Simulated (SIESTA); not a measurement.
RbAu:

```
CELL_PARAMETERS angstrom
4.09800 0.00000 0.00000
0.00000 4.09800 0.00000
0.00000 0.00000 4.09800
ATOMIC_POSITIONS crystal
Au 0.00000 0.00000 0.00000
Rb 0.50000 0.50000 0.50000
```

Base run:

| Property | Result |
| --- | --- |
| Program | SIESTA 5.4.2 |
| Functional | PBEsol |
| Potentials or basis | PseudoDojo 0.4 standard (PBEsol files) |
| Basis | DZP (energy shift 0.003 Ry; two zetas on semicore shells; d shell added on Rb) |
| Grid cutoff | 800 Ry |
| Energy shift | 0.003 Ry |
| k mesh | 7 × 7 × 7 |
| Occupations | fermi-dirac, width 0.05 eV |
| Spin | no spin polarisation |

Its results: pressure -2.3 GPa.

**Question.** The run is repeated on the same cell with these changes: functional from PBEsol to LDA; potentials or basis from PseudoDojo 0.4 standard (PBEsol files) to PseudoDojo 0.4 standard (LDA files). What comes out?

**Answer.** Pressure -3.7 GPa.

Caveats: short orbitals over semicore shells can move pressures by several GPa; the basis of atomic orbitals isn't converged, which shifts pressures, moduli and gaps.

Wall-clock times with 2 atoms in the input: PBEsol band structure, 99 s; LDA band structure, 1.7 min. They ran on one thread of Intel Xeon at 2.5 GHz (Skylake/Cascade Lake). Launch command: `siesta < RbAu.fdf > RbAu.out 2>&1`. Each time covers all that its run computed. The hosts were shared, so the times are rough.
